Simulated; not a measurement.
How fast does Ta move in Si2W?

All numbers below come from DFT PBE, scalar-relativistic, plane waves, PAW. (420 eV cutoff, 4×4×3 k-mesh, shifted by half a step, Gaussian smearing of 0.10 eV, no spin polarisation)

Host crystal, relaxed:

```
Si W
1.0
    -1.61450    1.61450    3.93341
     1.61450   -1.61450    3.93341
     1.61450    1.61450   -3.93341
Si W
2 1
Direct
  0.33457 0.33457 0.00000
  0.66543 0.66543 0.00000
  0.00000 0.00000 0.00000
```

In a supercell of 24 host sites, Ta trades places with a neighbouring W vacancy, moving 3.23 Å. Climbing-image nudged elastic band at fixed cell; the order of the saddle wasn't checked, and the small cell leaves errors of about a tenth of an eV.

Spin-orbit coupling is left out, which matters for the bands and energies of heavy elements.

```
image path (Å) E − E(0) (eV)
    0      0.00          0.000
    1      0.64          1.244
    2      1.28          4.283
    3      1.92          5.987
    4      2.56          4.283
    5      3.20          1.244
    6      3.84          0.000
```

Q: What are the barriers forward and back, and what attempt frequency does the shape suggest?

A: Forward 5.99 eV, back 5.99 eV, the ends being level. For a sinusoidal profile E_b sin²(πx/l), with the Ta atom alone moving, ν = (1/l)√(E_b/2m) = 3.9×10¹² s⁻¹, within an order of magnitude of the customary 10¹³ s⁻¹; a true prefactor needs the vibrations at the minimum and at the saddle.

Q: With ν = 10¹³ s⁻¹, how often does the exchange happen at 300, 600 and 1000 K once atom and vacancy are neighbours, taking the host as solid throughout? Does that give the diffusivity?

A: k = ν exp(−E_b/k_BT):
| T (K) | k (1/s) | wait (s) |
| --- | --- | --- |
| 300 | 2.7×10⁻⁸⁸ | 3.7×10⁸⁷ |
| 600 | 5.2×10⁻³⁸ | 1.9×10³⁷ |
| 1000 | 6.7×10⁻¹⁸ | 1.5×10¹⁷ |

No. The atom can jump only when a vacancy is beside it, so where vacancies are thermal the activation energy of diffusion adds the vacancy's formation energy less any binding to Ta; where doping, quenching or off-stoichiometry fixes their number, it doesn't. And repeated exchanges only swap the two back and forth: Ta gets on when the vacancy moves round it by other jumps, which the correlation factor counts. An error of 0.1 eV in the barrier changes k by a factor of 48 at 300 K and 3.2 at 1000 K.

Cost: 1 run of about 35 core-minutes, on Intel Xeon Processor @ 2.70GHz (shared hosts).